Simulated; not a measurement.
A plane-wave DFT run (scalar-relativistic PAW potentials unless the input names others): input and command.

```yaml
crystal:
  lattice:
    - [3.2744367684, 0.0, 0.0]
    - [0.0, 3.2744367684, 0.0]
    - [0.0, 0.0, 3.0458654234]
  atoms:
    - { symbol: Ti, position: [0.0, 0.0, 0.0] }
    - { symbol: Ti, position: [0.5, 0.5, 0.5] }
basis:
  ecutwfc: 420
kpoints:
  mp_grid: { grid: [16, 16, 16] }
hamiltonian:
  xc: pbesol
scf:
  occupations: { method: fermi_dirac, width: 0.3 }
  n_extra_bands: 0
  max_iter: 50
output:
  forces: true
  eigenvalues: true
  stress: true
```

```bash
dft run input.yaml --threads 1 --pin off --max-ram 2560MiB --backend cpu --events-out ev --progress --plain --runs-dir out
```

Question: Will this input run?

Answer: The program refuses it, because of too few bands (scf.n_extra_bands: not typed → 0). Also changed, but not at fault: scf.occupations: {"method": "gaussian", "width": 0.1} → {"method": "fermi_dirac", "width": 0.3}. With the sound run's settings it is accepted.

Abridged log:
```
Error: inconsistent input (scf.n_extra_bands, scf.occupations.method): n_bands = 12 leaves no empty band above the 12 bands per channel that the deck's 24 electrons occupy, and the occupations search for the Fermi level (a smearing at a finite width, or tetrahedra): a level found among occupied bands alone can fill a metal as an insulator; raise scf.n_extra_bands until at least 13 bands are solved (omitted, it auto-derives to 18) (see scf.n_extra_bands in the input reference)
```